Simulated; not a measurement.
MgF2 at several levels of theory

One geometry, relaxed with PBE, and single points on it; plane waves with PAW potentials, scalar-relativistic unless the row names spin-orbit coupling. No spin polarisation. Meshes are on the primitive cell of 6 atoms. Gaps are the least over mesh and band path; pressure is positive in compression. Smearing is Gaussian, 0.02 eV.

```cif
data_structure
_symmetry_space_group_name_H-M 'P 1'
_symmetry_Int_Tables_number 1
_cell_length_a 4.6959
_cell_length_b 4.7005
_cell_length_c 3.0929
_cell_angle_alpha 90.000
_cell_angle_beta 90.000
_cell_angle_gamma 90.000
_cell_volume 68.27
loop_
_atom_site_label
_atom_site_type_symbol
_atom_site_fract_x
_atom_site_fract_y
_atom_site_fract_z
_atom_site_occupancy
Mg1 Mg 0.50000 0.50000 0.50000 1
Mg2 Mg 0.00000 0.00000 0.00000 1
F1 F 0.80344 0.19629 0.50000 1
F2 F 0.19656 0.80371 0.50000 1
F3 F 0.30344 0.30371 0.00000 1
F4 F 0.69656 0.69629 0.00000 1
```

| level | cutoff (eV) | k mesh | gap (eV) | pressure (GPa) | rough cost with bands (core-min) |
| --- | --- | --- | --- | --- | --- |
| PBE | 420 | 6×6×8 | 6.83 | 0.0 | 0.9 |
| r2SCAN | 500 | 6×6×8 | 7.74 | -4.6 | 1.4 |
| PBEsol | 420 | 6×6×8 | 6.66 | -3.2 | 0.9 |